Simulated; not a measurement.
In, DFT, r2SCAN, PAW with the program's default frozen-core files, scalar-relativistic, run on 1 thread of Arm Neoverse V1 on a shared host.

The cell is the one relaxed in the Materials Project (mp-1055994), not relaxed further here; entries there can be hypothetical. The listed cell was then made from it by scaling, straining or moving an atom.

Command: `dft run input.yaml --threads 1 --pin off --max-ram 2048MiB --backend cpu --events-out ev --progress --plain --runs-dir out`

```yaml
crystal:
  lattice:
    - [-1.613272172, 1.613272172, 2.4677168268]
    - [1.613272172, -1.613272172, 2.4677168268]
    - [1.613272172, 1.613272172, -2.4677168268]
  atoms:
    - { symbol: In, position: [0.0, 0.0, 0.0] }
kpoints:
  mp_grid: { grid: [14, 14, 14] }
scf:
  occupations: { method: fermi_dirac, width: 0.03 }
hamiltonian:
  xc: r2scan
  pseudopotentials: { kind: paw }
output:
  forces: true
  stress: true
  eigenvalues: true
  efg: { contact_densities: true }
```

(1) How large is the problem that the program sets up?

(2) Estimate the wall time and the peak memory.

(3) And the same cell and mesh by all-electron LAPW, asked for forces, stress, eigenvalues, on the same hardware?

Results:

(1) 244 irreducible k-points, 641 plane waves at Γ, 11 bands.

(2) 10 s of wall time for 6 SCF iterations, with a peak of 0.44 GiB. Times on shared machines scatter by tens of per cent.

(3) 20 s, peak memory 0.41 GiB.
